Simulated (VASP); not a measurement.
# BP (P6_3mc) in VASP: equation of state

Aim: energy against volume of BP in PBE, for its equilibrium volume and stiffness.

Everything below comes from runs of VASP 6.6.1. Logs are shortened: lines on timing, memory, paths and dates and some standing lists are left out, and cuts for length are marked.

## 1. Starting point

The structure is hexagonal, space group P6_3mc (No. 186). Conventional cell: a = 3.188 Å, b = 3.188 Å, c = 5.290 Å, α = 90.00°, β = 90.00°, γ = 120.00°. Around P (site symmetry 3m) lie 4 B at 1.96 to 1.98 Å. B (site symmetry 3m) is surrounded by 4 P at 1.96 to 1.98 Å.

Measurements of this composition are mostly on another form, of space group No. 216.

## 2. Equation of state, PBE, 10.94 Å³/atom (volume scaled by 0.94)

INCAR reads:

```
SYSTEM = BP
ALGO = Normal
EDIFF = 1E-7
ENCUT = 520
GGA = PE
ISIF = 2
ISMEAR = -1
LASPH = .True.
LCHARG = .False.
LREAL = .False.
LWAVE = .False.
NBANDS = 16
NELM = 60
PREC = Accurate
SIGMA = 0.05
```

KPOINTS reads:

```
k-points
0
Gamma
  10 10 5
  0 0 0
```

POSCAR reads:

```
BP
1.0
    3.1232297073      0.0000000000      0.0000000000
   -1.5616148537      2.7047962685      0.0000000000
    0.0000000000      0.0000000000      5.1820825441
P B
2 2
Direct
    0.3333333333      0.6666666667      0.3745926600
    0.6666666667      0.3333333333      0.8745926600
    0.3333333333      0.6666666667      0.0004073400
    0.6666666667      0.3333333333      0.5004073400
```

Potentials or basis: VASP PAW PBE potentials, release 64 (P, B).

Launch:

```
cat potpaw_PBE.64/P/POTCAR potpaw_PBE.64/B/POTCAR > POTCAR
mpirun -np 1 vasp_std > vasp.out
```

OUTCAR:

```text
SYSTEM = BP
   EDIFF = 1E-7
   ENCUT = 520
   GGA = PE
   ISIF = 2
   ISMEAR = -1
   LASPH = .True.
   LREAL = .False.
   NELM = 60
   PREC = Accurate

 Found     42 irreducible k-points:

 Following reciprocal coordinates:
            Coordinates               Weight
  0.000000  0.000000  0.000000      1.000000
  0.100000 -0.000000  0.000000      6.000000
  0.200000 -0.000000  0.000000      6.000000
  0.300000 -0.000000  0.000000      6.000000
  0.400000 -0.000000  0.000000      6.000000
  0.500000  0.000000  0.000000      3.000000
   k-points           NKPTS =     42   k-points in BZ     NKDIM =     42   number of bands    NBANDS=     16
   number of dos      NEDOS =    301   number of ions     NIONS =      4
   total plane-waves  NPLWV =  23040
   dimension x,y,z NGX =    24 NGY =   24 NGZ =   40
   dimension x,y,z NGXF=    48 NGYF=   48 NGZF=   80
   ions per type =               2   2
   NGX,Y,Z   is equivalent  to a cutoff of  12.77, 12.77, 12.83 a.u.
   NGXF,Y,Z  is equivalent  to a cutoff of  25.55, 25.55, 25.66 a.u.
 SYSTEM =  BP
   PREC   = accura    normal or accurate (medium, high low for compatibility)
   ISTART =      0    job   : 0-new  1-cont  2-samecut
   ICHARG =      2    charge: 1-file 2-atom 10-const
   ISPIN  =      1    spin polarized calculation?
   LNONCOLLINEAR =      F non collinear calculations
   LSORBIT =      F    spin-orbit coupling
   LASPH  =      T    aspherical Exc in radial PAW
   ENCUT  =  520.0 eV  38.22 Ry    6.18 a.u.   5.81  5.81  9.64*2*pi/ulx,y,z
   NELM   =     60;   NELMIN=  2; NELMDL= -5     # of ELM steps
   EDIFF  = 0.1E-06   stopping-criterion for ELM
   LREAL  =      F    real-space projection
   EDIFFG = 0.1E-05   stopping-criterion for IOM
   NSW    =      0    number of steps for IOM
   IBRION =     -1    ionic relax: 0-MD 1-quasi-New 2-CG
   NFREE  =      0    steps in history (QN), initial steepest desc. (CG)
   ISIF   =      2    stress and relaxation
   ISYM   =      2    0-nonsym 1-usesym 2-fastsym
   POTIM  = 0.5000    time-step for ionic-motion
   TEBEG  =    0.0;   TEEND  =   0.0 temperature during run
   PSTRESS=    0.0 pullay stress
   NELECT =      16.0000    total number of electrons
   NUPDOWN=      -1.0000    fix difference up-down
   EMIN   =  10.00;   EMAX   =-10.00  energy-range for DOS
   EFERMI =   0.00;   METHOD = LEGACY
   ISMEAR =    -1;   SIGMA  =   0.05  broadening in eV -4-tet -1-fermi 0-gaus
   EFERMI_NEDOS =   21; number of points for ismear=-14 and -15
   IALGO  =     38    algorithm
   IMIX   =      4    mixing-type and parameters
     AMIX     =   0.40;   BMIX     =  1.00
     AMIX_MAG =   1.60;   BMIX_MAG =  1.00
  volume/ion in A,a.u.               =      10.94        73.85
  Fermi-wavevector in a.u.,A,eV,Ry     =   1.170489  2.211903 18.640577  1.370044
  Thomas-Fermi vector in A             =   2.306946
   LORBIT       =      0    0 simple, 1 ext, 2 COOP (PROOUT), +10 PAW based schemes
   GGA     = PE    functional components
   LHFCALC =     F    Hartree Fock is set to
   AEXX    =    0.0000 exact exchange contribution
   IVDW    =     0    specifies the selected vdW correction
   LEPSILON=     F    determine dielectric tensor
   LRPA    =     F    only Hartree local field effects (RPA)
 non-spin polarized calculation
  energy-cutoff  :      520.00
  volume of cell :       43.78
 maximum number of plane-waves:      1191
 NGX is ok and might be reduce to    24
   NGX = 11   NGY = 11   NGZ = 19

 number of electron      16.0000001 magnetization

 Free energy of the ion-electron system (eV)
  ---------------------------------------------------
  ext. energy  EPLUGINS =         0.00000000
  ---------------------------------------------------
  free energy    TOTEN  =       -25.69272790 eV

  energy without entropy =      -25.69272613  energy(sigma->0) =      -25.69272702

 E-fermi :   8.9824     XC(G=0): -11.1866

 val. band max:        8.5610249933   @ k =   0.0000   0.0000   0.0000
 cond. band min:       9.4590872310   @ k =   0.3000   0.3000   0.0000
 fundamental gap:      0.8980622376
 Fermi energy:         8.9823612763

 k-point     1 :       0.0000    0.0000    0.0000
  band No.  band energies     occupation
      1      -7.8478      2.00000
      2      -4.3735      2.00000
      3      -1.3113      2.00000
      4       6.3228      2.00000
      5       6.3228      2.00000
      6       8.0804      2.00000
[... 8 lines left out ...]
     15      17.4224      0.00000
     16      17.8925      0.00000

 k-point     2 :       0.1000   -0.0000    0.0000
  band No.  band energies     occupation
      1      -7.6774      2.00000
      2      -4.2144      2.00000
      3      -1.1623      2.00000
      4       5.2697      2.00000
      5       5.9514      2.00000
      6       7.7155      2.00000
[... 8 lines left out ...]
     15      16.7197      0.00000
     16      17.7741      0.00000

 k-point     3 :       0.2000   -0.0000    0.0000
  band No.  band energies     occupation
      1      -7.1709      2.00000
      2      -3.7498      2.00000
      3      -0.7368      2.00000
      4       3.2519      2.00000
      5       5.2155      2.00000
      6       5.9161      2.00000
[... 8 lines left out ...]
     15      16.6016      0.00000
     16      17.6857      0.00000

 k-point     4 :       0.3000   -0.0000    0.0000
  band No.  band energies     occupation
      1      -6.3483      2.00000
      2      -3.0490      2.00000
      3      -0.2116      2.00000
      4       1.3883      2.00000
      5       3.9261      2.00000
      6       4.5425      2.00000
[... 8 lines left out ...]
     15      18.3363      0.00000
     16      18.4608      0.00000

 k-point     5 :       0.4000   -0.0000    0.0000
  band No.  band energies     occupation
      1      -5.2793      2.00000
      2      -2.5497      2.00000
      3      -0.5616      2.00000
      4       1.2460      2.00000
      5       2.1053      2.00000
      6       4.1013      2.00000
[... 8 lines left out ...]
     15      18.1436      0.00000
     16      19.7282      0.00000

 k-point     6 :       0.5000    0.0000    0.0000
  band No.  band energies     occupation
      1      -4.4732      2.00000
      2      -2.9742      2.00000
      3      -0.3438      2.00000
      4       0.9972      2.00000
      5       1.7635      2.00000
      6       3.9494      2.00000
[... 8 lines left out ...]
     15      18.2344      0.00000
     16      20.3166      0.00000

 [... further k-points ...]

------------------------ aborting loop because EDIFF is reached ----------------------------------------

  FORCE on cell =-STRESS in cart. coord.  units (eV):
  Direction    XX          YY          ZZ          XY          YZ          ZX
  --------------------------------------------------------------------------------------
  -------------------------------------------------------------------------------------
  Total        3.5933340      3.5933340      3.5587628     -0.0000000      0.0000000      0.0000000
  in kB      131.5119910    131.5119910    130.2467268     -0.0000000      0.0000000      0.0000000
  external PRESSURE =     131.0902362 kB  Pullay stress =       0.0000000 kB

 VOLUME and BASIS-vectors are now :
 -----------------------------------------------------------------------------
  energy-cutoff  :      520.00
  volume of cell :       43.78
      direct lattice vectors                 reciprocal lattice vectors
     3.123229707  0.000000000  0.000000000     0.320181381  0.184856806  0.000000000
    -1.561614854  2.704796268  0.000000000     0.000000000  0.369713613  0.000000000
     0.000000000  0.000000000  5.182082544     0.000000000  0.000000000  0.192972611

 POSITION                                       TOTAL-FORCE (eV/Angst)
 -----------------------------------------------------------------------------------
     -0.00000      1.80320      1.94117        -0.000000      0.000000     -0.042208
      1.56161      0.90160      4.53221         0.000000      0.000000     -0.042208
     -0.00000      1.80320      0.00211        -0.000000     -0.000000      0.042208
      1.56161      0.90160      2.59315        -0.000000      0.000000      0.042208
 -----------------------------------------------------------------------------------
    total drift:                               -0.000000     -0.000000      0.000074

  FREE ENERGIE OF THE ION-ELECTRON SYSTEM (eV)
  ---------------------------------------------------
  free  energy   TOTEN  =       -25.6927279046 eV

  energy  without entropy=      -25.6927261340  energy(sigma->0) =      -25.69272702
```

It took 46 s on 1 thread of Intel Xeon Platinum 8488C (Sapphire Rapids), shared host; peak memory 0.16 GiB.

What came out:

```yaml
Free_energy: -25.6927 eV
Pressure: 13.1 GPa
Largest_force: 0.042 eV/Å
Band_gap_on_the_k_mesh: 0.90 eV, indirect (least direct gap 2.77 eV)
```

Caveat: an odd mesh through Γ misses points on the zone boundary, where band edges often lie.

## 3. Equation of state, PBE, 11.18 Å³/atom (volume scaled by 0.96)

INCAR reads:

```
SYSTEM = BP
PREC     = Accurate       ! precision mode
ENCUT    = 520            ! plane-wave cutoff, eV
EDIFF    = 1E-7           ! SCF threshold, eV
ISMEAR   = -1             ! smearing method
SIGMA    = 0.05           ! smearing width, eV
LREAL    = .False.        ! projectors in reciprocal space
LASPH    = .True.         ! aspherical terms in the spheres
NELM     = 80             ! most SCF steps
ALGO     = Normal         ! electronic algorithm
ISIF     = 2              ! what is computed and relaxed
LWAVE    = .False.        ! write WAVECAR
LCHARG   = .False.        ! write CHGCAR
GGA      = PE             ! functional
NBANDS   = 16             ! bands
```

KPOINTS reads:

```
Automatic mesh
0
Gamma
  10 10 5
  0 0 0
```

POSCAR reads:

```
BP
1.0
    3.1452250074      0.0000000000      0.0000000000
   -1.5726125038      2.7238447571      0.0000000000
    0.0000000000      0.0000000000      5.2185772855
P B
2 2
Direct
    0.3333333333      0.6666666667      0.3745926600
    0.6666666667      0.3333333333      0.8745926600
    0.3333333333      0.6666666667      0.0004073400
    0.6666666667      0.3333333333      0.5004073400
```

Potentials or basis: VASP PAW PBE potentials, release 64 (P, B).

Launch:

```
cat potpaw_PBE.64/P/POTCAR potpaw_PBE.64/B/POTCAR > POTCAR
mpirun -np 1 vasp_std > vasp.out
```

It took 46 s on 1 thread of Intel Xeon Platinum 8488C (Sapphire Rapids), shared host; peak memory 0.16 GiB.

Results (log left out):

```
Free energy            : -25.7568 eV
Pressure               : 8.8 GPa
Largest force          : 0.029 eV/Å
Band gap on the k mesh : 0.99 eV, indirect (least direct gap 2.76 eV)
```

Caveat: an odd mesh through Γ misses points on the zone boundary, where band edges often lie.

## 4. Equation of state, PBE, 11.41 Å³/atom (volume scaled by 0.98)

INCAR reads:

```
  PREC = Accurate
  ENCUT = 520
  EDIFF = 1E-7
  ISMEAR = -1
  SIGMA = 0.05
  LREAL = F
  LASPH = T
  NELM = 80
  ALGO = Normal
  ISIF = 2
  LWAVE = F
  LCHARG = F
  GGA = PE
  NBANDS = 16
```

KPOINTS reads:

```
Automatic mesh
0
Gamma
  10 10 5
```

POSCAR reads:

```
BP
1.0
    3.1669168998      0.0000000000      0.0000000000
   -1.5834584500      2.7426304870      0.0000000000
    0.0000000000      0.0000000000      5.2545686110
P B
2 2
Direct
    0.3333333333      0.6666666667      0.3745926600
    0.6666666667      0.3333333333      0.8745926600
    0.3333333333      0.6666666667      0.0004073400
    0.6666666667      0.3333333333      0.5004073400
```

Launch:

```
cat potpaw_PBE.64/P/POTCAR potpaw_PBE.64/B/POTCAR > POTCAR
mpirun -np 1 vasp_std > vasp.out
```

It took 44 s on 1 thread of Intel Xeon Platinum 8488C (Sapphire Rapids), shared host; peak memory 0.16 GiB.

It converged, with:

| Quantity | Value |
| --- | --- |
| Free energy | -25.7971 eV |
| Pressure | 5.0 GPa |
| Largest force | 0.016 eV/Å |
| Band gap on the k mesh | 1.08 eV, indirect (least direct gap 2.75 eV) |

Caveat: an odd mesh through Γ misses points on the zone boundary, where band edges often lie.

## 5. Equation of state, PBE, 11.88 Å³/atom (volume scaled by 1.02)

INCAR reads:

```
SYSTEM = BP
PREC = Accurate
ENCUT = 520
EDIFF = 1E-7
ISMEAR = -1
SIGMA = 0.05
LREAL = .False.
LASPH = .True.
NELM = 60
ALGO = Normal
ISIF = 2
LWAVE = .False.
LCHARG = .False.
GGA = PE
NBANDS = 16
```

KPOINTS reads:

```
Automatic mesh
0
Gamma
  10 10 5
  0 0 0
```

POSCAR reads:

```
BP
1.0
    3.2094309245      0.0000000000      0.0000000000
   -1.6047154623      2.7794487124      0.0000000000
    0.0000000000      0.0000000000      5.3251081505
P B
2 2
Direct
    0.3333333333      0.6666666667      0.3745926600
    0.6666666667      0.3333333333      0.8745926600
    0.3333333333      0.6666666667      0.0004073400
    0.6666666667      0.3333333333      0.5004073400
```

Potentials or basis: VASP PAW PBE potentials, release 64 (P, B).

Launch:

```
cat potpaw_PBE.64/P/POTCAR potpaw_PBE.64/B/POTCAR > POTCAR
mpirun -np 1 vasp_std > vasp.out
```

OUTCAR:

```text
SYSTEM = BP
   PREC = Accurate
   ENCUT = 520
   EDIFF = 1E-7
   ISMEAR = -1
   LREAL = .False.
   LASPH = .True.
   NELM = 60
   ISIF = 2
   GGA = PE

 Found     42 irreducible k-points:

 Following reciprocal coordinates:
            Coordinates               Weight
  0.000000  0.000000  0.000000      1.000000
  0.100000 -0.000000  0.000000      6.000000
  0.200000 -0.000000  0.000000      6.000000
  0.300000 -0.000000  0.000000      6.000000
  0.400000 -0.000000  0.000000      6.000000
  0.500000 -0.000000  0.000000      3.000000
[... 193 lines left out ...]
  Direction    XX          YY          ZZ          XY          YZ          ZX
  --------------------------------------------------------------------------------------
  -------------------------------------------------------------------------------------
  Total       -0.4948482     -0.4948482     -0.5852541      0.0000000      0.0000000      0.0000000
  in kB      -16.6904272    -16.6904272    -19.7396697      0.0000000      0.0000000      0.0000000
  external PRESSURE =     -17.7068414 kB  Pullay stress =       0.0000000 kB

 VOLUME and BASIS-vectors are now :
 -----------------------------------------------------------------------------
  energy-cutoff  :      520.00
  volume of cell :       47.50
      direct lattice vectors                 reciprocal lattice vectors
     3.209430924  0.000000000  0.000000000     0.311581718  0.179891789  0.000000000
    -1.604715462  2.779448712  0.000000000     0.000000000  0.359783577  0.000000000
     0.000000000  0.000000000  5.325108151     0.000000000  0.000000000  0.187789613

 POSITION                                       TOTAL-FORCE (eV/Angst)
 -----------------------------------------------------------------------------------
     -0.00000      1.85297      1.99475         0.000000     -0.000000      0.007462
      1.60472      0.92648      4.65730        -0.000000     -0.000000      0.007462
     -0.00000      1.85297      0.00217         0.000000      0.000000     -0.007462
      1.60472      0.92648      2.66472        -0.000000     -0.000000     -0.007462
 -----------------------------------------------------------------------------------
    total drift:                                0.000000     -0.000000     -0.000239

  FREE ENERGIE OF THE ION-ELECTRON SYSTEM (eV)
  ---------------------------------------------------
  free  energy   TOTEN  =       -25.8152784625 eV

  energy  without entropy=      -25.8152783554  energy(sigma->0) =      -25.81527841
```

stdout:

```text
POSCAR found type information on POSCAR P B
 POSCAR found :  2 types and       4 ions
 scaLAPACK will be used
 LDA part: xc-table for (Slater+PW92), standard interpolation
 POSCAR, INCAR and KPOINTS ok, starting setup
 FFT: planning ... GRIDC
 FFT: planning ... GRID_SOFT
 FFT: planning ... GRID
 WAVECAR not read
 entering main loop
```

It took 42 s on 1 thread of Intel Xeon Platinum 8488C (Sapphire Rapids), shared host; peak memory 0.16 GiB.

Results:

```yaml
Free_energy: -25.8153 eV
Pressure: -1.8 GPa
Largest_force: 0.007 eV/Å
Band_gap_on_the_k_mesh: 1.21 eV, indirect (least direct gap 2.74 eV)
```

Caveat: an odd mesh through Γ misses points on the zone boundary, where band edges often lie.

## 6. Equation of state, PBE, 12.11 Å³/atom (volume scaled by 1.04)

INCAR reads:

```
  ALGO = Normal
  EDIFF = 1E-7
  ENCUT = 520
  GGA = PE
  ISIF = 2
  ISMEAR = -1
  LASPH = T
  LCHARG = F
  LREAL = F
  LWAVE = F
  NBANDS = 16
  NELM = 100
  PREC = Accurate
  SIGMA = 0.05
```

KPOINTS reads:

```
k-points
0
Gamma
  10 10 5
```

POSCAR reads:

```
BP
1.0
    3.2302719691      0.0000000000      0.0000000000
   -1.6151359846      2.7974975864      0.0000000000
    0.0000000000      0.0000000000      5.3596877438
P B
2 2
Direct
    0.3333333333      0.6666666667      0.3745926600
    0.6666666667      0.3333333333      0.8745926600
    0.3333333333      0.6666666667      0.0004073400
    0.6666666667      0.3333333333      0.5004073400
```

Potentials or basis: VASP PAW PBE potentials, release 64 (P, B).

Launch:

```
cat potpaw_PBE.64/P/POTCAR potpaw_PBE.64/B/POTCAR > POTCAR
mpirun -np 1 vasp_std > vasp.out
```

Wall time 42 s (1 thread of Intel Xeon Platinum 8488C (Sapphire Rapids), shared host); peak memory 0.16 GiB.

Results (log left out):

```
Free energy            : -25.7968 eV
Pressure               : -4.7 GPa
Largest force          : 0.018 eV/Å
Band gap on the k mesh : 1.24 eV, indirect (least direct gap 2.73 eV)
```

Caveat: an odd mesh through Γ misses points on the zone boundary, where band edges often lie.

## 7. Equation of state, PBE, 12.34 Å³/atom (volume scaled by 1.06)

INCAR reads:

```
ALGO     = Normal         # electronic algorithm
EDIFF    = 1E-7           # SCF threshold, eV
ENCUT    = 520            # plane-wave cutoff, eV
GGA      = PE             # functional
ISIF     = 2              # what is computed and relaxed
ISMEAR   = -1             # smearing method
LASPH    = T              # aspherical terms in the spheres
LCHARG   = F              # write CHGCAR
LREAL    = F              # projectors in reciprocal space
LWAVE    = F              # write WAVECAR
NBANDS   = 16             # bands
NELM     = 100            # most SCF steps
PREC     = Accurate       # precision mode
SIGMA    = 0.05           # smearing width, eV
```

KPOINTS is that of step 6.

POSCAR reads:

```
BP
1.0
    3.2508475045      0.0000000000      0.0000000000
   -1.6254237523      2.8153165228      0.0000000000
    0.0000000000      0.0000000000      5.3938268027
P B
2 2
Direct
    0.3333333333      0.6666666667      0.3745926600
    0.6666666667      0.3333333333      0.8745926600
    0.3333333333      0.6666666667      0.0004073400
    0.6666666667      0.3333333333      0.5004073400
```

Launch:

```
cat potpaw_PBE.64/P/POTCAR potpaw_PBE.64/B/POTCAR > POTCAR
mpirun -np 1 vasp_std > vasp.out
```

Wall time 47 s (1 thread of Intel Xeon Platinum 8488C (Sapphire Rapids), shared host); peak memory 0.16 GiB.

The run converged. Its results:

- Free energy: -25.7622 eV
- Pressure: -7.3 GPa
- Largest force: 0.028 eV/Å
- Band gap on the k mesh: 1.27 eV, indirect (least direct gap 2.73 eV)

Caveat: an odd mesh through Γ misses points on the zone boundary, where band edges often lie.

## 8. Equation of state, PBE

This step only gathers the single runs of the series.

Results:

* Equilibrium volume: 11.75 Å³/atom
* Bulk modulus at fixed shape and positions: 162 GPa
* Pressure derivative of the bulk modulus: 3.8

Energy against volume, from the lowest point:
```csv
volume (Å³/atom),energy (meV/atom)
10.944,30.81
11.177,14.80
11.410,4.72
11.643,0.00
11.876,0.17
12.108,4.79
12.341,13.45
```

Caveat: the cell was scaled at fixed shape and fractional positions, which overstates the stiffness of a crystal with free parameters, most of all of layers and chains.
